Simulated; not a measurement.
**SiO2: rattled cells**

This session takes SiO2 and sets out to compute energies and forces of randomly disturbed cells.

Program: an electronic-structure code. Level of theory: DFT PBE, scalar-relativistic, plane waves, PAW. These are calculated values, not measurements.

## 1. The structure to begin with

The structure is trigonal, space group P3_121 (No. 152). The conventional cell has a = 5.018 Å, b = 5.018 Å, c = 5.507 Å, α = 90.00°, β = 90.00°, γ = 120.00°. Si (site symmetry 2) is surrounded by 4 O at 1.63 Å. O (site symmetry 1) is surrounded by 2 Si at 1.63 Å.

As a file:

```cif
data_structure
_symmetry_space_group_name_H-M 'P3_121'
_symmetry_Int_Tables_number 152
_cell_length_a 5.0183
_cell_length_b 5.0183
_cell_length_c 5.5073
_cell_angle_alpha 90.000
_cell_angle_beta 90.000
_cell_angle_gamma 120.000
_cell_volume 120.11
loop_
_atom_site_label
_atom_site_type_symbol
_atom_site_symmetry_multiplicity
_atom_site_Wyckoff_symbol
_atom_site_fract_x
_atom_site_fract_y
_atom_site_fract_z
_atom_site_occupancy
Si1 Si 3 a 0.00000 0.52375 0.66667 1
O1 O 6 c 0.58564 0.74376 0.20582 1
```

This cell was relaxed beforehand with the same method: volume 13.35 Å³/atom, gap on the mesh 5.69 eV.

## 2. The reference cell

Reference values: F = -5322.2222 eV; pressure 0.04 GPa; largest force 0.002 eV/Å; gap on the mesh 5.69 eV. It was computed beforehand with the settings of the runs below.

## 3. Setting up rattled cells

All atoms are moved at random with no net shift, in some cells together with a random strain.

## 4. rms move = 0.046 Å

Contents of input.yaml:

```yaml
crystal:
  lattice:
    - [4.356122056, -2.4951073641, 0.0501677459]
    - [4.367319642, 2.5145024972, 0.0355692829]
    - [0.054325586, -0.0160214993, 5.4630117632]
  atoms:
    - { symbol: Si, position: [0.4769313241, 0.0017208388, 0.1589769599] }
    - { symbol: Si, position: [0.5290046586, 0.4706677295, 0.4998902828] }
    - { symbol: Si, position: [0.9944130696, 0.5218304186, 0.8403624336] }
    - { symbol: O, position: [0.2459993372, 0.5912718384, 0.7083374995] }
    - { symbol: O, position: [0.8532305389, 0.4022861122, 0.6241847229] }
    - { symbol: O, position: [0.5841881121, 0.1578794316, 0.3701758803] }
    - { symbol: O, position: [0.1603676148, 0.2648197525, 0.0347597568] }
    - { symbol: O, position: [0.4193256721, 0.7437622043, 0.3028619844] }
    - { symbol: O, position: [0.7355896724, 0.8467116741, 0.9604504799] }
basis:
  ecutwfc: 420
kpoints:
  mp_grid: { grid: [6, 6, 4] }
hamiltonian:
  xc: pbe
scf:
  occupations: { method: gaussian, width: 0.05 }
output:
  forces: true
  stress: true
  eigenvalues: true
```

On the command line:

```
$ dft run input.yaml --threads 2 --pin off --max-ram 5120MiB --backend cpu --events-out ev --progress --plain --runs-dir out
```

## 5. At rms move = 0.091 Å

Contents of input.yaml:

```yaml
crystal:
  lattice:
    - [4.3431440512, -2.5378555966, -0.0219666442]
    - [4.3197693779, 2.4973694389, 0.0265095161]
    - [0.0028775299, 0.0532018773, 5.5412867657]
  atoms:
    - { symbol: Si, position: [0.4621330933, 0.0250456337, 0.174468816] }
    - { symbol: Si, position: [0.5464752784, 0.4545861502, 0.5120609941] }
    - { symbol: Si, position: [0.9998599847, 0.5132034488, 0.8273666709] }
    - { symbol: O, position: [0.2554233352, 0.597043382, 0.7088907978] }
    - { symbol: O, position: [0.8364548964, 0.4336198733, 0.6409457493] }
    - { symbol: O, position: [0.5821864993, 0.1550203329, 0.358467013] }
    - { symbol: O, position: [0.1468600153, 0.2540158805, 0.0290390559] }
    - { symbol: O, position: [0.4068964033, 0.7415733523, 0.2926146635] }
    - { symbol: O, position: [0.762760494, 0.8268419465, 0.9561462395] }
basis:
  ecutwfc: 420
kpoints:
  mp_grid: { grid: [6, 6, 4] }
hamiltonian:
  xc: pbe
scf:
  occupations: { method: gaussian, width: 0.05 }
output:
  forces: true
  stress: true
  eigenvalues: true
```

## 6. rms move = 0.332 Å

Contents of input.yaml:

```yaml
crystal:
  lattice:
    - [4.4497938254, -2.44292017, 0.1754138477]
    - [4.4163510445, 2.384997266, 0.2906125837]
    - [0.2952891623, 0.1264294625, 5.1843296379]
  atoms:
    - { symbol: Si, position: [0.4447282114, 0.0495779306, 0.1985805302] }
    - { symbol: Si, position: [0.5256983643, 0.4442929533, 0.55496164] }
    - { symbol: Si, position: [1.0034002477, 0.5790071396, 0.8236234047] }
    - { symbol: O, position: [0.1876379887, 0.6766872639, 0.6981588279] }
    - { symbol: O, position: [0.8713790056, 0.4269719084, 0.6367419668] }
    - { symbol: O, position: [0.6256045564, 0.1198104413, 0.3211293646] }
    - { symbol: O, position: [0.1788428159, 0.218980097, 0.0747924479] }
    - { symbol: O, position: [0.3932963671, 0.7153852586, 0.3052860673] }
    - { symbol: O, position: [0.768462443, 0.7702370073, 0.8867257507] }
basis:
  ecutwfc: 420
kpoints:
  mp_grid: { grid: [6, 6, 4] }
hamiltonian:
  xc: pbe
scf:
  occupations: { method: gaussian, width: 0.05 }
output:
  forces: true
  stress: true
  eigenvalues: true
```

## 7. rms move = 0.244 Å

Contents of input.yaml:

```yaml
crystal:
  lattice:
    - [3.9780382575, -2.6593249315, -0.0687350113]
    - [3.9520944126, 2.6143901621, 0.0199951154]
    - [-0.0309046624, 0.0973804236, 6.0624189466]
  atoms:
    - { symbol: Si, position: [0.4871095537, 0.0118321482, 0.155776615] }
    - { symbol: Si, position: [0.5159899419, 0.4529354634, 0.4261343381] }
    - { symbol: Si, position: [1.0009308787, 0.5078260837, 0.8235153497] }
    - { symbol: O, position: [0.2787583289, 0.5627593334, 0.7481644133] }
    - { symbol: O, position: [0.8310183843, 0.4270840102, 0.6182039018] }
    - { symbol: O, position: [0.6353326687, 0.169604626, 0.3898686571] }
    - { symbol: O, position: [0.0874628688, 0.2550286379, 0.0614691793] }
    - { symbol: O, position: [0.4076895305, 0.7605987927, 0.3097779672] }
    - { symbol: O, position: [0.7547578443, 0.8532809047, 0.9670895784] }
basis:
  ecutwfc: 420
kpoints:
  mp_grid: { grid: [6, 6, 4] }
hamiltonian:
  xc: pbe
scf:
  occupations: { method: gaussian, width: 0.05 }
output:
  forces: true
  stress: true
  eigenvalues: true
```

(Steps that only read results are left out.)

What does the calculation give?

As calculated:

```
      quantity                                      value
costliest cell  2847.6 meV/atom at an rms move of 0.332 Å
```

What this shows: The cost runs from 34.3 to 2847.6 meV/atom. Energy over the square of the rms move lies between 16.5 and 25.9 eV/Å² per atom; a harmonic solid under isotropic random moves would keep it roughly constant, while strain and close contacts change it. The gap on the mesh stays between 1.87 and 5.69 eV. Where forces pass 15 eV/Å atoms stand far too close, the PAW spheres overlap strongly and those numbers are rough.

Wall time of the runs with 9 atoms in the input, where recorded: PBE single point (5 runs), 7.1 to 15 s each; PBE cell relaxation, 95 s. They ran on 2 threads of Arm Neoverse V2. Each time covers all that its run computed. The hosts were shared with other jobs. The program was a development build.
